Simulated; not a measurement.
The cell is CdPS₃ (C2/m) from a database of computed structures; cell and atoms were relaxed with r2SCAN+rVV10. Cd is surrounded by 6 S at 2.72–2.73 Å; P is surrounded by 3 S at 2.03 Å and 1 P at 2.24 Å; S is surrounded by 1 P at 2.03 Å and 2 Cd at 2.72–2.73 Å; S is surrounded by 1 P at 2.03 Å and 2 Cd at 2.72 Å.

Space group C2/m (No. 12). a = 6.213 Å, b = 10.762 Å, c = 6.892 Å, α = 90.00°, β = 107.18°, γ = 90.00°
```tsv
atom	site	symmetry	x	y	z
Cd	4g	2	0.5000	0.1677	0.0000
P	4i	m	0.0553	0.0000	0.1701
S	8j	1	0.7401	0.3432	0.2579
S	4i	m	0.2319	0.0000	0.7460
```

3 runs of a PAW code on this cell differ in the functional (and in the settings that go with it). Levels are in eV from each run's valence top; v1 is the last filled band, c1 the first empty one.

Run A, mean stress +0.5 GPa (compression positive):

| point | v2 | v1 | c1 | c2 |
| --- | --- | --- | --- | --- |
| Γ | -0.59 | -0.54 | 3.57 | 5.11 |
| Y | -0.34 | -0.08 | 4.23 | 4.83 |
| M | -0.52 | -0.37 | 4.69 | 5.05 |
| A | -0.50 | -0.48 | 4.15 | 4.77 |
| L₂ | -0.26 | -0.21 | 4.34 | 4.79 |
| V₂ | -0.71 | -0.29 | 4.59 | 4.95 |

Run B, mean stress -2.2 GPa (compression positive):

| point | v2 | v1 | c1 | c2 |
| --- | --- | --- | --- | --- |
| Γ | -0.59 | -0.54 | 1.54 | 3.04 |
| Y | -0.36 | -0.08 | 2.19 | 2.95 |
| M | -0.58 | -0.35 | 2.63 | 3.01 |
| A | -0.50 | -0.48 | 2.17 | 2.74 |
| L₂ | -0.29 | -0.20 | 2.30 | 2.87 |
| V₂ | -0.73 | -0.27 | 2.54 | 2.92 |

Run C, mean stress +0.8 GPa (compression positive):

| point | v2 | v1 | c1 | c2 |
| --- | --- | --- | --- | --- |
| Γ | -0.59 | -0.54 | 2.30 | 3.67 |
| Y | -0.35 | -0.08 | 2.89 | 3.51 |
| M | -0.55 | -0.34 | 3.30 | 3.56 |
| A | -0.50 | -0.49 | 2.79 | 3.38 |
| L₂ | -0.28 | -0.20 | 2.98 | 3.44 |
| V₂ | -0.71 | -0.27 | 3.22 | 3.49 |

Q: Match the runs to LDA, r2SCAN, PBE0.

A: A is PBE0, B is LDA, C is r2SCAN. In order of the gap: LDA 1.54, r2SCAN 2.30, PBE0 3.57 eV.

(Simulation; spin polarisation is off.)

The runs are scalar-relativistic, without spin-orbit coupling.

The stress of a hybrid is loosely converged in these runs.

The meshes of the hybrids are coarse, so their gaps aren't converged to the digits shown.

Timing: 6 timed runs behind this (inputs of 10 atoms) took 14 s to 3.1 min of wall time each (median 43 s), on 4 threads of Intel Xeon Platinum 8259CL (Skylake/Cascade Lake). Of these: LDA single point, 14 s; PBE band structure, 16 s; r2SCAN single point, 33 s; r2SCAN+rVV10 relaxation, 2.3 min; PBE0 single point, 3.1 min. Launch command: `dft run input.yaml --threads 4 --pin off --max-ram 7372MiB --backend cpu --events-out ev --progress --plain --runs-dir out`. Each time covers all that its run computed. The hosts were shared, so the times are rough. The program was a development build.
